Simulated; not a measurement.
# How far is PAW off for HgPt?

```xyz
2
Lattice="3.0487 0.0000 0.0000 0.0000 3.0487 0.0000 0.0000 0.0000 4.0206" Properties=species:S:1:pos:R:3 pbc="T T T"
Hg    0.0000    0.0000    0.0000
Pt    1.5243    1.5243    2.0103
```

Atom numbers follow the list: Hg1, Pt2.

Conventional cell: a = 3.049 Å, b = 3.049 Å, c = 4.021 Å, α = 90.00°, β = 90.00°, γ = 90.00°. Around Hg (atom 1) lie 8 Pt at 2.95 Å and 4 Hg at 3.05 Å. Pt (atom 2) has 8 Hg at 2.95 Å and 4 Pt at 3.05 Å as nearest neighbours.

Structure from Materials Project entry mp-623 (possibly hypothetical), not relaxed further. The listed cell was then made from it by scaling, straining or moving an atom.

Spin–orbit coupling is left out, though it moves levels of the heavy atoms by tenths of an eV or more.

Methods: DFT, PBE, PAW with the program's default frozen-core files, scalar-relativistic; DFT, PBE, all-electron LAPW, scalar-relativistic.

For PAW: a Γ-centred 12×12×9 k mesh, Fermi–Dirac smearing of 0.05 eV, cutoff 420 eV, no spin polarisation. LAPW targets a basis error of 1 meV/atom. The runs share mesh, smearing and spin set-up. Plane-wave (PAW) pressures include the program's estimate of the Pulay term.

Stress and pressure are positive in compression.

The change that made this cell: volume scaled by 1.025.

PAW results:

| quantity | PAW |
| --- | --- |
| pressure (GPa) | -4.48 |
| stress xx (GPa) | -4.27 |
| stress zz (GPa) | -4.88 |

Q: What does full-potential LAPW give for the same quantities?

A: 
```json
{"quantity": "pressure (GPa)", "LAPW": "-4.50"}
{"quantity": "stress xx (GPa)", "LAPW": "-4.30"}
{"quantity": "stress zz (GPa)", "LAPW": "-4.90"}
```

Cost: of two timed runs behind this (inputs of 2 atoms), the shorter took 4.2 s of wall time and the longer 30 s, on one thread of Intel Xeon 6975P-C (Granite Rapids). Launch command: `dft run input.yaml --threads 1 --pin off --max-ram 2048MiB --backend cpu --events-out ev --progress --plain --runs-dir out`. The hosts were shared, so the times are rough. The program was a development build.
